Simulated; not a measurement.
## Tetragonal deformation path in VRu

Computed with an electronic-structure code, DFT PBEsol, scalar-relativistic, plane waves, PAW. Cutoff 420 eV, Γ-centred 18×18×18 k-points, Gaussian smearing of 0.15 eV. No spin polarisation. Energies are free energies at this smearing, counted from the undisturbed cell; pressure is positive in compression.

The undisturbed cell (as given, not relaxed at this level; it stands at -7.8 GPa, and it needn't be the usual structure):

```
V Ru
1.0
     2.96000    0.00000    0.00000
     0.00000    2.96000    0.00000
     0.00000    0.00000    3.09000
V Ru
1 1
Direct
  0.50000 0.50000 0.50000
  0.00000 0.00000 0.00000
```

At fixed volume and fractional coordinates, lengths along (0.000, 0.000, 1.000) are scaled against those across it; ρ is that ratio over its starting value. The cell is metallic on the mesh throughout. At ρ = 0.958 the cell becomes cubic (Pm-3m), and there the slope of the energy vanishes by symmetry.

```csv
ρ,ΔE (meV/atom),pressure (GPa)
0.800,130.3,-4.8
0.850,?,?
0.920,0.6,-7.9
0.960,?,?
1.000,0.0,-7.8
1.050,9.9,-7.2
1.100,25.3,-6.6
1.200,76.9,-5.8
1.300,120.0,-5.7
```

Q: Give the withheld values.

A: ΔE (meV/atom) at ρ = 0.850: 45.4; pressure (GPa) at ρ = 0.850: -6.7; ΔE (meV/atom) at ρ = 0.960: -4.6; pressure (GPa) at ρ = 0.960: -8.1.

Run times: 9 of the runs behind this (PBEsol single point; inputs of 2 atoms) took 6.5 to 8.9 s of wall time each (median 6.7 s), on one thread (processor not recorded). Launch command: `dft run input.yaml --threads 1 --pin off --max-ram 1228MiB --backend cpu --events-out ev --progress --plain --runs-dir out`. The program was a development build.
